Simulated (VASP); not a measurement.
Write the native input for VASP 6.6.1 that does the following.

| Quantity | Value |
| --- | --- |
| Task | single point |
| Functional | PBEsol |
| Potentials or basis | VASP PAW PBE potentials, release 64 (Sn_d, Ti_sv) |
| Cutoff | 520 eV |
| k mesh | 7 × 7 × 7 |
| Occupations | fermi-dirac, width 0.05 eV |
| Spin | no spin polarisation |
| Ladder | free |
| Further INCAR settings | ALGO = Normal; EDIFF = 1e-07; NBANDS = 33 |

The structure of Ti3Sn lies in POSCAR:

```
Ti3Sn
1.0
    4.1569288900      0.0000000000      0.0000000000
    0.0000000000      4.1569288900      0.0000000000
    0.0000000000      0.0000000000      4.1569288900
Sn Ti
1 3
Direct
    0.0000000000      0.0000000000      0.0000000000
    0.0000000000      0.5000000000      0.5000000000
    0.5000000000      0.0000000000      0.5000000000
    0.5000000000      0.5000000000      0.0000000000
```

Measurements of this composition are mostly on another form, of space group No. 194.

These files were run (other wordings do the same):

INCAR

```
SYSTEM = Ti3Sn
PREC = Accurate
ENCUT = 520
EDIFF = 1E-7
ISMEAR = -1
SIGMA = 0.05
LREAL = .False.
LASPH = .True.
NELM = 100
ALGO = Normal
ISIF = 2
LWAVE = .False.
LCHARG = .False.
GGA = PS
NBANDS = 33
```

KPOINTS

```
Automatic mesh
0
Gamma
  7 7 7
  0 0 0
```

Potentials or basis: VASP PAW PBE potentials, release 64 (Sn_d, Ti_sv).

Launch:

```sh
$ cat potpaw_PBE.64/Sn_d/POTCAR potpaw_PBE.64/Ti_sv/POTCAR > POTCAR
$ mpirun -np 1 vasp_std > vasp.out
```

It gave:

- Pressure: -3.7 GPa
- Band gap on the k mesh: none (metal or under the smearing width)

Caveat: the PAW data sets were made with another functional, which shifts forces and pressure a little.

Wall time 30 s on 1 thread of AMD EPYC 9R14 (Zen 4), with other jobs on the host, peak memory 0.16 GiB.
